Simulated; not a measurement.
Bands of SrPd2

```
Sr Pd
1.0
     0.00000    3.91300    3.91300
     3.91300    0.00000    3.91300
     3.91300    3.91300    0.00000
Sr Pd
2 4
Direct
  0.50000 0.50000 0.50000
  0.75000 0.75000 0.75000
  0.12500 0.12500 0.12500
  0.62500 0.12500 0.12500
  0.12500 0.12500 0.62500
  0.12500 0.62500 0.12500
```

Atom numbers follow the list: Sr1, Sr2, Pd3, Pd4, Pd5, Pd6.

The cell is COD entry 2310982, as deposited and not checked against the literature; nothing was relaxed.

Spin polarisation is left out, and whether a magnetic state lies lower isn't shown here.

Level of theory: DFT, PBE, all-electron LAPW, scalar-relativistic.

The runs use a Γ-centred 6×6×6 k mesh, Fermi–Dirac smearing of 0.03 eV, basis error target 1 meV/atom, no spin polarisation.

Points in fractions of the reciprocal vectors of this cell: Γ (0, 0, 0), X (0.5, 0, 0.5), U (0.625, 0.25, 0.625), K (0.375, 0.375, 0.75), L (0.5, 0.5, 0.5), W (0.5, 0.25, 0.75). The path joins them by straight lines in the order Γ–X–U–K–Γ–L–W–X; legs that retrace an earlier one aren't tabulated. Energies are in eV from the Fermi level.

Task: Is there a gap?

Result: none: bands cross the Fermi level, a metal.

Task: List the levels between -14 and 8 eV at the symmetry points.

Result: 
Γ: -6.07, -4.74, -4.31 (×3), -3.66 (×2), -3.32 (×3), -1.62 (×3), -1.53 (×3), -1.51 (×2), -0.03 (×3), 0.44 (×2), 1.03 (×3), 1.67, 3.05 (×3), 6.95 (×2), 7.43, 7.88 (×3)
X: -4.27 (×2), -3.50 (×2), -3.38 (×2), -3.18 (×2), -2.64 (×2), -2.59 (×2), -2.54 (×2), -2.46 (×2), -2.05 (×2), -1.45 (×2), -1.43 (×2), 0.78 (×2), 2.25 (×2), 3.24 (×2), 3.76 (×2), 5.90 (×2), 5.95 (×2), 7.34 (×2)
U: -4.41, -3.84, -3.75, -3.62, -3.37, -3.33, -3.24, -3.17, -3.14, -2.94, -2.79, -2.69, -2.59, -2.34, -2.15, -2.07, -1.88, -1.75, -1.63, -1.57, -1.34, -1.03, 0.01, 1.24, 2.04, 2.77, 2.97, 3.18, 3.57, 4.45, 4.87, 5.42, 6.17, 6.41
K: -4.41, -3.84, -3.75, -3.62, -3.37, -3.33, -3.24, -3.17, -3.14, -2.94, -2.79, -2.69, -2.59, -2.34, -2.15, -2.07, -1.88, -1.75, -1.63, -1.57, -1.34, -1.03, 0.01, 1.24, 2.04, 2.77, 2.97, 3.18, 3.57, 4.45, 4.87, 5.42, 6.17, 6.41
L: -5.00, -3.97, -3.91 (×2), -3.61, -3.31, -3.14 (×2), -2.67 (×2), -2.63, -2.60, -2.60 (×2), -2.45 (×2), -1.67, -1.57 (×2), -1.34 (×2), -0.03, 1.56, 1.92 (×2), 2.06 (×2), 2.69 (×2), 3.53, 6.26 (×2), 6.53, 7.32 (×2)
W: -4.08 (×2), -3.65 (×2), -3.48 (×2), -3.31 (×2), -2.81 (×2), -2.68 (×2), -2.44 (×2), -2.29 (×2), -1.79 (×2), -1.72 (×2), -1.02 (×2), 0.35 (×2), 2.64 (×2), 2.98 (×2), 4.13 (×2), 5.50 (×2), 5.68 (×2)

Time and hardware: the run behind this (6 atoms in its input) needed 91 s of wall time on 2 threads (processor not recorded). The program was a development build.
